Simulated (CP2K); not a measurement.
**PBE/SZV on AgI (Iodargyrite): a test of settings**

Which settings matter? One reference run, then one change at a time; some changes are unwise on purpose.

Method: PBE/SZV, atoms fixed, no spin polarisation, in CP2K 2026.2.

## 1. The structure to begin with

Symmetry: P6_3mc, No. 186, hexagonal system. The conventional cell has a = 4.651 Å, b = 4.651 Å, c = 7.600 Å, α = 90.00°, β = 90.00°, γ = 120.00°. Ag (site symmetry 3m) has 4 I at 2.85 Å as nearest neighbours. Around I (site symmetry 3m) lie 4 Ag at 2.85 Å.

As a file:

```xyz
4
Lattice="4.6507 0.0000 0.0000 -2.3254 4.0277 0.0000 0.0000 0.0000 7.5997" Properties=species:S:1:pos:R:3 pbc="T T T"
Ag    2.3254    1.3426    4.7690
Ag    0.0000    2.6851    0.9691
I     2.3254    1.3426    0.0188
I     0.0000    2.6851    3.8187
```

## 2. The reference run

A small atomic basis brings errors of its own in gap and pressure, and the grid adds noise to the pressure.

run.inp reads:

```
&GLOBAL
 PROJECT run
 RUN_TYPE ENERGY_FORCE
 PRINT_LEVEL LOW
&END GLOBAL
&FORCE_EVAL
 METHOD QS
 STRESS_TENSOR ANALYTICAL
 &DFT
  BASIS_SET_FILE_NAME BASIS_MOLOPT
  POTENTIAL_FILE_NAME GTH_POTENTIALS
  &QS
   EXTRAPOLATION USE_GUESS
  &END QS
  &MGRID
   CUTOFF 350
   REL_CUTOFF 50
  &END MGRID
  &XC
   &XC_FUNCTIONAL PBE
   &END XC_FUNCTIONAL
  &END XC
  &KPOINTS
   SCHEME MONKHORST-PACK 5 5 3
   SYMMETRY F
   FULL_GRID F
  &END KPOINTS
  &SCF
   ADDED_MOS 10
   EPS_SCF 1e-6
   MAX_SCF 80
   &DIAGONALIZATION
   &END DIAGONALIZATION
   &MIXING
    METHOD BROYDEN_MIXING
    ALPHA 0.3
   &END MIXING
   &SMEAR
    METHOD FERMI_DIRAC
    ELECTRONIC_TEMPERATURE [K] 232
   &END SMEAR
   &PRINT
    &ITERATION_INFO
    &END ITERATION_INFO
   &END PRINT
  &END SCF
  &PRINT
   &BAND_STRUCTURE
    FILE_NAME bands.bs
    ADDED_MOS 6
    &KPOINT_SET
     UNITS B_VECTOR
     SPECIAL_POINT 0.00000000 0.00000000 0.00000000
     NPOINTS 0
    &END KPOINT_SET
    &KPOINT_SET
     UNITS B_VECTOR
     SPECIAL_POINT 0.50000000 0.00000000 0.00000000
     NPOINTS 0
    &END KPOINT_SET
    &KPOINT_SET
     UNITS B_VECTOR
     SPECIAL_POINT 0.33333333 0.33333333 0.00000000
     NPOINTS 0
    &END KPOINT_SET
    &KPOINT_SET
     UNITS B_VECTOR
     SPECIAL_POINT 0.00000000 0.00000000 0.50000000
     NPOINTS 0
    &END KPOINT_SET
    &KPOINT_SET
     UNITS B_VECTOR
     SPECIAL_POINT 0.50000000 0.00000000 0.50000000
     NPOINTS 0
    &END KPOINT_SET
    &KPOINT_SET
     UNITS B_VECTOR
     SPECIAL_POINT 0.33333333 0.33333333 0.50000000
     NPOINTS 0
    &END KPOINT_SET
   &END BAND_STRUCTURE
  &END PRINT
 &END DFT
 &SUBSYS
  &CELL
   A 4.65074212 0.00000000 0.00000000
   B -2.32537106 4.02766083 0.00000000
   C 0.00000000 -0.00000000 7.59971631
  &END CELL
  &COORD
   SCALED
   Ag 0.66666667 0.33333333 0.62752382
   Ag 0.33333333 0.66666667 0.12752382
   I 0.66666667 0.33333333 0.00247618
   I 0.33333333 0.66666667 0.50247618
  &END COORD
  &KIND Ag
   BASIS_SET SZV-MOLOPT-SR-GTH
   POTENTIAL GTH-PBE
  &END KIND
  &KIND I
   BASIS_SET SZV-MOLOPT-SR-GTH
   POTENTIAL GTH-PBE
  &END KIND
 &END SUBSYS
 &PRINT
  &STRESS_TENSOR
  &END STRESS_TENSOR
  &FORCES
  &END FORCES
 &END PRINT
&END FORCE_EVAL
```

Command:

```bash
> cp2k.psmp -i run.inp
```

The log of the run (excerpt; [...] marks lines left out):

```text
[...]
 CP2K| version string:                                       CP2K version 2026.2
[...]
                             - Atoms:                                          4
[...]
                             - Spherical basis functions:                     26
[...]
 Number of electrons:                                                         36
[...]
     1 NoMix/Diag. 0.30E+00    0.4     0.71028018       -97.0285843187 -9.70E+01
[...]
    10 Broy./Diag. 0.30E+00    0.6     0.00000049       -96.9932098624 -7.31E-06
  *** SCF run converged in    10 steps ***
[...]
  Overlap energy of the core charge distribution:               0.00000000185294
  Self energy of the core charge distribution:               -169.13314927846116
  Core Hamiltonian energy:                                     51.43864454615038
  Hartree energy:                                              37.00120347321244
  Exchange-correlation energy:                                -16.29990860511453
  Electronic entropic energy:                                  -0.00000000000000
  Fermi energy:                                                 0.12386469772821
  Total energy:                                               -96.99320986235992
  Total energy (extrapolated to T->0):                        -96.99320986235992
[...]
 ENERGY| Total FORCE_EVAL ( QS ) energy [hartree]            -96.993207293291789
 FORCES| Atomic forces [hartree/bohr]
 FORCES|   Atom     x               y               z               |f|
 FORCES|      1  2.78209078E-08 -9.48522852E-07  1.85448037E-04   1.85450464E-04
 FORCES|      2 -2.78205162E-08  9.46080489E-07  1.85218714E-04   1.85221132E-04
 FORCES|      3 -9.61286672E-09 -9.23262830E-07 -1.94865155E-04   1.94867342E-04
 FORCES|      4  9.61265929E-09  9.25705345E-07 -1.95004842E-04   1.95007039E-04
 FORCES| Sum     1.84194207E-13  1.52234709E-13 -1.92032458E-05
 FORCES| Total atomic force                                       1.92032458E-05
 STRESS| Analytical stress tensor [bar]
 STRESS|                        x                   y                   z
 STRESS|      x        4.49862297799E+04  -5.66890899592E-01  -1.32371892547E-07
 STRESS|      y       -5.66890899592E-01   4.49924553106E+04   1.80476200435E-03
 STRESS|      z       -1.32371892547E-07   1.80476200435E-03   4.58552873393E+04
 STRESS| 1/3 Trace                                             4.52779908100E+04
 STRESS| Determinant                                           9.28129785531E+13
[...]
```

Wall time 7.8 s (2 threads of Arm Neoverse N1, shared host); peak memory 0.29 GiB.

Gap 1.74 eV; pressure 4.5 GPa.

## 3. Change: ALPHA = 0.05

run.inp: that of step 2 with these lines changed.

```diff
@@ -35,3 +35,3 @@
     METHOD BROYDEN_MIXING
-    ALPHA 0.3
+    ALPHA 0.05
    &END MIXING
```

Command:

```bash
> cp2k.psmp -i run.inp
```

The log of the run (excerpt; [...] marks lines left out):

```text
[...]
 CP2K| version string:                                       CP2K version 2026.2
[...]
                             - Atoms:                                          4
[...]
                             - Spherical basis functions:                     26
[...]
 Number of electrons:                                                         36
[...]
     1 NoMix/Diag. 0.50E-01    0.4     0.71028018       -97.0285843187 -9.70E+01
[...]
    12 Broy./Diag. 0.50E-01    0.6     0.00000050       -96.9932297508 -6.46E-06
  *** SCF run converged in    12 steps ***
[...]
  Overlap energy of the core charge distribution:               0.00000000185294
  Self energy of the core charge distribution:               -169.13314927846116
  Core Hamiltonian energy:                                     51.43864163388197
  Hartree energy:                                              37.00118978312167
  Exchange-correlation energy:                                -16.29991189120359
  Electronic entropic energy:                                  -0.00000000000000
  Fermi energy:                                                 0.12386484272958
  Total energy:                                               -96.99322975080815
  Total energy (extrapolated to T->0):                        -96.99322975080815
[...]
 ENERGY| Total FORCE_EVAL ( QS ) energy [hartree]            -96.993207293290283
 FORCES| Atomic forces [hartree/bohr]
 FORCES|   Atom     x               y               z               |f|
 FORCES|      1  2.78211727E-08 -9.48522854E-07  1.85478230E-04   1.85480657E-04
 FORCES|      2 -2.78207807E-08  9.46080407E-07  1.85248908E-04   1.85251326E-04
 FORCES|      3 -9.61303963E-09 -9.23262844E-07 -1.94895381E-04   1.94897568E-04
 FORCES|      4  9.61283168E-09  9.25705444E-07 -1.95035075E-04   1.95037272E-04
 FORCES| Sum     1.84035335E-13  1.52494689E-13 -1.92033186E-05
 FORCES| Total atomic force                                       1.92033186E-05
[...]
```

Run time: 9 s. Hardware: 2 threads of Arm Neoverse N1, shared host; peak memory 0.29 GiB.

Against the reference run the gap moves by 0.00 eV and the energy by 0.0 meV/atom.

## 4. Change: CUTOFF = 1000

run.inp: that of step 3 with these lines changed.

```diff
@@ -15,3 +15,3 @@
   &MGRID
-   CUTOFF 350
+   CUTOFF 1000
    REL_CUTOFF 50
@@ -35,3 +35,3 @@
     METHOD BROYDEN_MIXING
-    ALPHA 0.05
+    ALPHA 0.3
    &END MIXING
```

Command:

```bash
> cp2k.psmp -i run.inp
```

The log of the run (excerpt; [...] marks lines left out):

```text
[...]
 CP2K| version string:                                       CP2K version 2026.2
[...]
                             - Atoms:                                          4
[...]
                             - Spherical basis functions:                     26
[...]
 Number of electrons:                                                         36
[...]
     1 NoMix/Diag. 0.30E+00    1.0     0.71027905       -97.0285930873 -9.70E+01
[...]
    10 Broy./Diag. 0.30E+00    1.5     0.00000062       -96.9932181900 -7.99E-06
  *** SCF run converged in    10 steps ***
[...]
  Overlap energy of the core charge distribution:               0.00000000185294
  Self energy of the core charge distribution:               -169.13314927846116
  Core Hamiltonian energy:                                     51.43864705398409
  Hartree energy:                                              37.00120214527032
  Exchange-correlation energy:                                -16.29991811266963
  Electronic entropic energy:                                  -0.00000000000000
  Fermi energy:                                                 0.12386471601603
  Total energy:                                               -96.99321819002343
  Total energy (extrapolated to T->0):                        -96.99321819002343
[...]
 ENERGY| Total FORCE_EVAL ( QS ) energy [hartree]            -96.993216292989743
 FORCES| Atomic forces [hartree/bohr]
 FORCES|   Atom     x               y               z               |f|
 FORCES|      1 -1.74967398E-09 -9.31451811E-07  1.95159189E-04   1.95161412E-04
 FORCES|      2  1.73106761E-09  9.29019627E-07  1.94964770E-04   1.94966983E-04
 FORCES|      3 -6.16988129E-08 -8.93157555E-07 -1.93984111E-04   1.93986177E-04
 FORCES|      4  6.00317170E-08  8.96563638E-07 -1.94309017E-04   1.94311095E-04
 FORCES| Sum    -1.68570224E-09  9.73897824E-10  1.83083027E-06
 FORCES| Total atomic force                                       1.83083131E-06
[...]
```

Wall time 17 s (2 threads of Arm Neoverse N1, shared host); peak memory 0.8 GiB.

Against the reference run the gap moves by 0.00 eV and the energy by -0.1 meV/atom.

## 5. Change: CUTOFF = 120

run.inp: that of step 4 with these lines changed.

```diff
@@ -15,3 +15,3 @@
   &MGRID
-   CUTOFF 1000
+   CUTOFF 120
    REL_CUTOFF 50
```

Command:

```bash
> cp2k.psmp -i run.inp
```

The log of the run (excerpt; [...] marks lines left out):

```text
[...]
 CP2K| version string:                                       CP2K version 2026.2
[...]
                             - Atoms:                                          4
[...]
                             - Spherical basis functions:                     26
[...]
 Number of electrons:                                                         36
[...]
     1 NoMix/Diag. 0.30E+00    0.3     0.71034316       -97.0287553794 -9.70E+01
[...]
    10 Broy./Diag. 0.30E+00    0.4     0.00000064       -96.9933857523 -8.09E-06
  *** SCF run converged in    10 steps ***
[...]
  Overlap energy of the core charge distribution:               0.00000000185294
  Self energy of the core charge distribution:               -169.13314927846116
  Core Hamiltonian energy:                                     51.43883556933635
  Hartree energy:                                              37.00104731531858
  Exchange-correlation energy:                                -16.30011936031029
  Electronic entropic energy:                                  -0.00000000000000
  Fermi energy:                                                 0.12389410693033
  Total energy:                                               -96.99338575226356
  Total energy (extrapolated to T->0):                        -96.99338575226356
[...]
 ENERGY| Total FORCE_EVAL ( QS ) energy [hartree]            -96.993383839536605
 FORCES| Atomic forces [hartree/bohr]
 FORCES|   Atom     x               y               z               |f|
 FORCES|      1  2.58519024E-05 -1.58581422E-05  8.34937219E-04   8.35487858E-04
 FORCES|      2 -2.58519086E-05  1.58557065E-05  8.34707705E-04   8.35258449E-04
 FORCES|      3  5.06857784E-05 -3.01923108E-05 -2.40419761E-04   2.47552591E-04
 FORCES|      4 -5.06857795E-05  3.01947552E-05 -2.40559433E-04   2.47688539E-04
 FORCES| Sum    -7.28955016E-12  8.77116662E-12  1.18866573E-03
 FORCES| Total atomic force                                       1.18866573E-03
[...]
```

Wall time 5.8 s (2 threads of Arm Neoverse N1, shared host); peak memory 0.18 GiB.

Against the reference run the gap moves by 0.00 eV and the energy by -1.2 meV/atom.

## 6. Change: ELECTRONIC_TEMPERATURE = 50

run.inp: that of step 5 with these lines changed.

```diff
@@ -15,3 +15,3 @@
   &MGRID
-   CUTOFF 120
+   CUTOFF 350
    REL_CUTOFF 50
@@ -39,3 +39,3 @@
     METHOD FERMI_DIRAC
-    ELECTRONIC_TEMPERATURE [K] 232
+    ELECTRONIC_TEMPERATURE [K] 50
    &END SMEAR
```

Command:

```bash
> cp2k.psmp -i run.inp
```

The log of the run (excerpt; [...] marks lines left out):

```text
[...]
 CP2K| version string:                                       CP2K version 2026.2
[...]
                             - Atoms:                                          4
[...]
                             - Spherical basis functions:                     26
[...]
 Number of electrons:                                                         36
[...]
     1 NoMix/Diag. 0.30E+00    0.4     0.71028018       -97.0285843187 -9.70E+01
[...]
    10 Broy./Diag. 0.30E+00    0.6     0.00000049       -96.9932098624 -7.31E-06
  *** SCF run converged in    10 steps ***
[...]
  Overlap energy of the core charge distribution:               0.00000000185294
  Self energy of the core charge distribution:               -169.13314927846116
  Core Hamiltonian energy:                                     51.43864454615038
  Hartree energy:                                              37.00120347321244
  Exchange-correlation energy:                                -16.29990860511453
  Electronic entropic energy:                                  -0.00000000000000
  Fermi energy:                                                 0.09504236963212
  Total energy:                                               -96.99320986235992
  Total energy (extrapolated to T->0):                        -96.99320986235992
[...]
 ENERGY| Total FORCE_EVAL ( QS ) energy [hartree]            -96.993207293291789
 FORCES| Atomic forces [hartree/bohr]
 FORCES|   Atom     x               y               z               |f|
 FORCES|      1  2.78209074E-08 -9.48522852E-07  1.85448037E-04   1.85450464E-04
 FORCES|      2 -2.78205169E-08  9.46080490E-07  1.85218714E-04   1.85221132E-04
 FORCES|      3 -9.61286651E-09 -9.23262831E-07 -1.94865155E-04   1.94867342E-04
 FORCES|      4  9.61266167E-09  9.25705345E-07 -1.95004842E-04   1.95007039E-04
 FORCES| Sum     1.85690125E-13  1.50433454E-13 -1.92032458E-05
 FORCES| Total atomic force                                       1.92032458E-05
[...]
```

Wall time 7.8 s (2 threads of Arm Neoverse N1, shared host); peak memory 0.29 GiB.

Against the reference run the gap moves by 0.00 eV and the energy by 0.0 meV/atom.

## 7. Change: ELECTRONIC_TEMPERATURE = 1000

run.inp: that of step 6 with these lines changed.

```diff
@@ -39,3 +39,3 @@
     METHOD FERMI_DIRAC
-    ELECTRONIC_TEMPERATURE [K] 50
+    ELECTRONIC_TEMPERATURE [K] 1000
    &END SMEAR
```

Command:

```bash
> cp2k.psmp -i run.inp
```

The log of the run (excerpt; [...] marks lines left out):

```text
[...]
 CP2K| version string:                                       CP2K version 2026.2
[...]
                             - Atoms:                                          4
[...]
                             - Spherical basis functions:                     26
[...]
 Number of electrons:                                                         36
[...]
     1 NoMix/Diag. 0.30E+00    0.4     0.71027869       -97.0285843187 -9.70E+01
[...]
    10 Broy./Diag. 0.30E+00    0.6     0.00000049       -96.9932098763 -7.31E-06
  *** SCF run converged in    10 steps ***
[...]
  Overlap energy of the core charge distribution:               0.00000000185294
  Self energy of the core charge distribution:               -169.13314927846116
  Core Hamiltonian energy:                                     51.43864267211673
  Hartree energy:                                              37.00120499928658
  Exchange-correlation energy:                                -16.29990811000448
  Electronic entropic energy:                                  -0.00000016107525
  Fermi energy:                                                 0.12377550497125
  Total energy:                                               -96.99320987628640
  Total energy (extrapolated to T->0):                        -96.99320979574878
[...]
 ENERGY| Total FORCE_EVAL ( QS ) energy [hartree]            -96.993207307176178
 FORCES| Atomic forces [hartree/bohr]
 FORCES|   Atom     x               y               z               |f|
 FORCES|      1  2.78209596E-08 -9.48522898E-07  1.85447473E-04   1.85449901E-04
 FORCES|      2 -2.78205697E-08  9.46080521E-07  1.85218151E-04   1.85220569E-04
 FORCES|      3 -9.61276983E-09 -9.23262891E-07 -1.94864524E-04   1.94866711E-04
 FORCES|      4  9.61256064E-09  9.25705418E-07 -1.95004211E-04   1.95006408E-04
 FORCES| Sum     1.80801998E-13  1.50492547E-13 -1.92031111E-05
 FORCES| Total atomic force                                       1.92031111E-05
[...]
```

Wall time 7.8 s (2 threads of Arm Neoverse N1, shared host); peak memory 0.29 GiB.

Against the reference run the gap moves by 0.00 eV and the energy by 0.0 meV/atom.

## 8. Change: CUTOFF = 30

run.inp: that of step 7 with these lines changed.

```diff
@@ -15,3 +15,3 @@
   &MGRID
-   CUTOFF 350
+   CUTOFF 30
    REL_CUTOFF 50
@@ -39,3 +39,3 @@
     METHOD FERMI_DIRAC
-    ELECTRONIC_TEMPERATURE [K] 1000
+    ELECTRONIC_TEMPERATURE [K] 232
    &END SMEAR
```

Command:

```bash
> cp2k.psmp -i run.inp
```

The log of the run (excerpt; [...] marks lines left out):

```text
[...]
 CP2K| version string:                                       CP2K version 2026.2
[...]
                             - Atoms:                                          4
[...]
                             - Spherical basis functions:                     26
[...]
 Number of electrons:                                                         36
[...]
     1 NoMix/Diag. 0.30E+00    0.2     0.70873116       -97.3885017093 -9.74E+01
[...]
    12 Broy./Diag. 0.30E+00    0.3     0.00000065       -97.3577920390  9.36E-06
  *** SCF run converged in    12 steps ***
[...]
  Overlap energy of the core charge distribution:               0.00000000185294
  Self energy of the core charge distribution:               -169.13314927846116
  Core Hamiltonian energy:                                     51.43266302336355
  Hartree energy:                                              36.71836455103022
  Exchange-correlation energy:                                -16.37567033678233
  Electronic entropic energy:                                  -0.00000000000000
  Fermi energy:                                                 0.12217648207537
  Total energy:                                               -97.35779203899678
  Total energy (extrapolated to T->0):                        -97.35779203899678
[...]
 ENERGY| Total FORCE_EVAL ( QS ) energy [hartree]            -97.357789166449010
 FORCES| Atomic forces [hartree/bohr]
 FORCES|   Atom     x               y               z               |f|
 FORCES|      1  3.78886608E-03 -2.18843029E-03  1.18268416E+00   1.18269225E+00
 FORCES|      2 -3.54900293E-03  2.04994722E-03 -1.22236122E+00   1.22236809E+00
 FORCES|      3 -3.51128284E-03  2.02631388E-03  1.94592917E-02   1.98770996E-02
 FORCES|      4  4.72344628E-03 -2.72615735E-03  5.69818539E-03   7.88747078E-03
 FORCES| Sum     1.45202659E-03 -8.38326539E-04 -1.45195887E-02
 FORCES| Total atomic force                                       1.46160743E-02
[...]
```

It took 4.5 s on 2 threads of Arm Neoverse N1, shared host; peak memory 0.15 GiB.

Against the reference run the gap moves by -0.16 eV and the energy by -2480.2 meV/atom. The forces reach 62.9 eV/Å, against 0.01 before, so the run is unsound even where the gap looks unmoved.

## 9. What moved

| change | ends | gap (eV) | energy (meV/atom) | pressure (GPa) | time |
| --- | --- | --- | --- | --- | --- |
| none | converged | 1.74 | 0 | 4.5 | 7.8 s |
| ALPHA = 0.05 | converged | 0.00 | 0.0 | 0.0 | 9 s |
| CUTOFF = 1000 | converged | 0.00 | -0.1 | 0.0 | 17 s |
| CUTOFF = 120 | converged | 0.00 | -1.2 | +0.1 | 5.8 s |
| ELECTRONIC_TEMPERATURE = 50 | converged | 0.00 | 0.0 | 0.0 | 7.8 s |
| ELECTRONIC_TEMPERATURE = 1000 | converged | 0.00 | 0.0 | 0.0 | 7.8 s |
| CUTOFF = 30 | converged | -0.16 | -2480.2 | +28.2 | 4.5 s |

The first row holds values, the others changes from it. Keys are the program's: temperature in eV (tblite) or K (CP2K), cutoffs in Ry, CUTOFP in Å. Among the numerical settings, CUTOFF = 30 moves the energy most (-2480.2 meV/atom). The changed runs test settings; they are no properties of the crystal.
